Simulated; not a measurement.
# NiHg: one input, then a changed one

The cell comes from COD entry 7221171, which wasn't checked; take it as a given geometry. The listed cell was then made from it by scaling, straining or moving an atom.

First run: DFT, PBE, all-electron LAPW, scalar-relativistic.

Command: `dft run input.yaml --threads 1 --pin off --max-ram 3072MiB --backend cpu --events-out ev --progress --plain --runs-dir out` The run took 110 s on 1 thread of Intel(R) Xeon(R) Platinum 8559C (Emerald Rapids), on a shared host.

```yaml
crystal:
  lattice:
    - [3.0145563776, 0.0, 0.0]
    - [0.0, 3.0145563776, 0.0]
    - [0.0, 0.0, 3.1710911309]
  atoms:
    - { symbol: Ni, position: [0.5, 0.5, 0.5], spin: 1.5 }
    - { symbol: Hg, position: [0.0, 0.0, 0.0] }
magnetization:
  spin_polarized: true
kpoints:
  mp_grid: { grid: [11, 11, 11] }
scf:
  occupations: { method: fermi_dirac, width: 0.05 }
hamiltonian:
  xc: pbe
  pseudopotentials: { kind: all_electron, lapw: { basis_error: 0.00025 } }
output:
  forces: true
  stress: true
  eigenvalues: true
```

Result: converged; pressure 12.29 GPa; moment 0.00 μB; 12 SCF iterations.

No spin–orbit coupling, which matters for the heavy atoms here.

The input is then changed:

```diff
@@ -10,7 +10,8 @@
   spin_polarized: true
 kpoints:
-  mp_grid: { grid: [11, 11, 11] }
+  mp_grid: { grid: [11, 11, 11], shift: [0.5, 0.5, 0.5] }
 scf:
   occupations: { method: fermi_dirac, width: 0.05 }
+  convergence: { dr2_threshold: 1.0e-08 }
 hamiltonian:
   xc: pbe
```

Problem. Predict the outcome of the changed run.

Solution. It converged; energy at zero smearing -2.0 meV/atom from the first run; pressure 12.40 GPa; moment 0.00 μB; 14 SCF iterations.
